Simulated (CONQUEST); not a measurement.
**LiBr: single point with PBE**

The system is LiBr.

```
CELL_PARAMETERS angstrom
3.89001 0.00000 0.00000
0.00000 3.89001 0.00000
0.00000 0.00000 5.50130
ATOMIC_POSITIONS crystal
Br 0.00000 0.00000 0.50000
Br 0.50000 0.50000 0.00000
Li 0.00000 0.00000 0.00000
Li 0.50000 0.50000 0.50000
```

| Item | Value |
| --- | --- |
| Program | CONQUEST 1.3 |
| Task | single point |
| Functional | PBE |
| Potentials or basis | PseudoDojo NC PBE, DZP, grid cutoff 120 Ha |
| k mesh | 7 × 7 × 5 |
| Occupations | fermi-dirac, width 0.05 eV |
| Spin | no spin polarisation |
| Solver | diagonalisation |
| SCF tolerance | 1e-06 |

- Pressure: 0.5 GPa
- Band gap on the k mesh: 5.18 eV
- Mulliken charges: Br -0.36; Li +0.36 e

Levels at points of the mesh, in eV from the valence-band top:
| k point | band 6 | band 7 | band 8 | band 9 | band 10 | band 11 | band 12 | band 13 | band 14 | band 15 |
| --- | --- | --- | --- | --- | --- | --- | --- | --- | --- | --- |
| (0.00, 0.00, 0.00) | -1.15 | -1.15 | -0.01 | -0.01 | -0.01 | 5.18 | 6.27 | 9.58 | 11.65 | 12.35 |

Wall time 46 s on 1 thread of Intel(R) Xeon(R) 6975P-C (Granite Rapids), on a shared host, peak memory 0.56 GiB.

Caveat: Mulliken charges move with the basis; the box holds several primitive cells, so bands are folded and the points are those of the box's own zone; the basis of atomic orbitals isn't converged, which shifts pressures, moduli and gaps.
